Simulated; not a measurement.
**ZrGeSb: energy from the work of forces and stress**

```xyz
6
Lattice="3.8216 0.0000 0.0000 0.0000 3.8216 0.0000 0.0000 0.0000 8.7152" Properties=species:S:1:pos:R:3 pbc="T T T"
Zr    1.9108    0.0000    2.1737
Zr    0.0000    1.9108    6.5415
Ge    1.9108    1.9108    0.0000
Ge    0.0000    0.0000    0.0000
Sb    1.9108    0.0000    5.3308
Sb    0.0000    1.9108    3.3843
```

The calculation used DFT PBE, scalar-relativistic, plane waves, PAW.

Settings: cutoff 420 eV, Γ-centred mesh 10×10×4 on the computed 6-atom cell, Gaussian smearing of 0.10 eV; no spin polarisation.

At the start the stress (GPa, compression positive, xx yy zz yz xz xy) is 1.21 1.21 0.28 0.00 0.00 0.00 and the forces (eV/Å) are Zr1 (0.00, 0.00, 0.01); Zr2 (0.00, 0.00, -0.01); Ge3 (0.00, 0.00, 0.00); Ge4 (0.00, 0.00, 0.00); Sb5 (0.00, 0.00, -0.07); Sb6 (0.00, 0.00, 0.07). Each variant moves atoms by u and then strains the cell by ε, so an atom ends at (r + u)(1 + ε); shears are tensor components, each standing twice in ε. The starting volume is 127.28 Å³.

Variant 1: strain (xx yy zz yz xz xy, %) 4.61 4.61 -1.40 0.00 0.00 0.00, moves (Å) Zr1 (0.000, 0.000, 0.341); Zr2 (0.000, 0.000, -0.341); Sb5 (0.000, 0.000, 0.267); Sb6 (0.000, 0.000, -0.267). There the stress is -0.86 -0.86 -3.83 0.00 0.00 0.00 GPa and the forces (eV/Å) are Zr1 (0.00, 0.00, -2.06); Zr2 (0.00, 0.00, 2.06); Ge3 (0.00, 0.00, 0.00); Ge4 (0.00, 0.00, 0.00); Sb5 (0.00, 0.00, -0.61); Sb6 (0.00, 0.00, 0.61).

Variant 2: strain (xx yy zz yz xz xy, %) 4.31 4.31 5.81 0.00 0.00 0.00, moves (Å) Zr1 (0.000, 0.000, -0.047); Zr2 (0.000, 0.000, 0.047); Sb5 (0.000, 0.000, 0.256); Sb6 (0.000, 0.000, -0.256). There the stress is -6.79 -6.79 -8.62 0.00 0.00 0.00 GPa and the forces (eV/Å) are Zr1 (0.00, 0.00, -0.05); Zr2 (0.00, 0.00, 0.05); Ge3 (0.00, 0.00, 0.00); Ge4 (0.00, 0.00, 0.00); Sb5 (0.00, 0.00, -0.52); Sb6 (0.00, 0.00, 0.52).

Variant 3: strain (xx yy zz yz xz xy, %) 0.25 0.25 1.75 0.00 0.00 0.00, moves (Å) Zr1 (0.000, 0.000, -0.260); Zr2 (0.000, 0.000, 0.260); Sb5 (0.000, 0.000, -0.007); Sb6 (0.000, 0.000, 0.007). There the stress is 0.95 0.95 3.37 0.00 0.00 0.00 GPa and the forces (eV/Å) are Zr1 (0.00, 0.00, 3.16); Zr2 (0.00, 0.00, -3.16); Ge3 (0.00, 0.00, 0.00); Ge4 (0.00, 0.00, 0.00); Sb5 (0.00, 0.00, 0.19); Sb6 (0.00, 0.00, -0.19).

Variant 4: strain (xx yy zz yz xz xy, %) -3.36 -3.36 -0.36 0.00 0.00 0.00, moves (Å) Zr1 (0.000, 0.000, 0.033); Zr2 (0.000, 0.000, -0.033); Sb5 (0.000, 0.000, 0.099); Sb6 (0.000, 0.000, -0.099). There the stress is 14.32 14.32 3.93 0.00 0.00 0.00 GPa and the forces (eV/Å) are Zr1 (0.00, 0.00, -0.72); Zr2 (0.00, 0.00, 0.72); Ge3 (0.00, 0.00, 0.00); Ge4 (0.00, 0.00, 0.00); Sb5 (0.00, 0.00, -1.28); Sb6 (0.00, 0.00, 1.28).

Question: Estimate each change of free energy from forces and stresses by the trapezoid rule along the path (r + tu)(1 + tε), t from 0 to 1, and compare with the computed change.

Answer: The derivative of the energy along the path is −F·u(1 + tε) for the atoms and −V σ(1 + tε)⁻¹ : ε for the cell, with F, σ and V taken at t (σ positive in compression; 1 eV/Å³ = 160.2 GPa). Averaging t = 0 and t = 1 gives, in meV per atom:
| variant | work on atoms | work on cell | sum | computed |
| --- | --- | --- | --- | --- |
| 1 | 144.8 | -5.5 | 139.2 | 203.8 |
| 2 | 25.9 | 70.8 | 96.7 | 125.0 |
| 3 | 139.7 | -5.0 | 134.7 | 134.4 |
| 4 | 25.9 | 67.6 | 93.5 | 88.2 |

The rule is exact for a quadratic energy surface and overshoots a term ct³ by c/2, so the difference between the last two columns measures the net anharmonic part along the path (terms of opposite sign can cancel, and the finite basis adds a little): 0 to 32 % here. The largest difference belongs to a path far outside the harmonic range.

Cost: 5 timed runs behind this (PBE single point; inputs of 6 atoms) took 13 to 19 s of wall time each (median 16 s), on one thread (processor not recorded). The program was a development build.
